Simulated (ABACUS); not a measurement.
Si:

```
Si
1.0
    -2.72185    0.00000    2.72185
     0.00000    2.72185    2.72185
    -2.72185    2.72185    0.00000
Si
2
Direct
  0.50000 0.50000 0.50000
  0.25000 0.25000 0.25000
```

Base run:

| Item | Value |
| --- | --- |
| Program | ABACUS 3.10.1 |
| Functional | PBE |
| Potentials or basis | PseudoDojo NC SR 0.5 PBE standard |
| Cutoff | 1361 eV |
| Density cutoff | 5442 eV |
| Basis | DZP LCAO (the cutoffs set its grid) |
| k mesh | 7 × 7 × 7 |
| Occupations | fermi-dirac, width 0.05 eV |
| Spin | no spin polarisation |

Its results: band gap on the k mesh 0.64 eV, indirect (least direct gap 2.57 eV); pressure 2.2 GPa.

Task: The run is repeated on the same cell with these changes: functional from PBE to BLYP; potentials or basis from PseudoDojo NC SR 0.5 PBE standard to SPMS ONCV 1.0 PBE. What comes out?

Result: Band gap on the k mesh 0.85 eV, indirect (least direct gap 2.72 eV); pressure 6.1 GPa.

Caveats: the atomic orbitals were generated for these runs and aren't a published set; an odd mesh through Γ misses points on the zone boundary, where band edges often lie; the basis of atomic orbitals isn't converged, which shifts pressures, moduli and gaps; the potentials were made for another functional, which shifts forces and pressure (some runs).

Not every run made on this cell is shown here.

Wall time of the runs with 2 atoms in the input: PBE band structure, 1.6 s on 4 MPI ranks of AMD EPYC 9R14 (Zen 4); BLYP band structure, 3.5 s on 4 MPI ranks of Intel Xeon Platinum 8259CL (Skylake/Cascade Lake). Launch command: `OMP_NUM_THREADS=1 mpirun -np 4 abacus > log`. This isn't a like-for-like benchmark. The hosts were shared with other jobs.
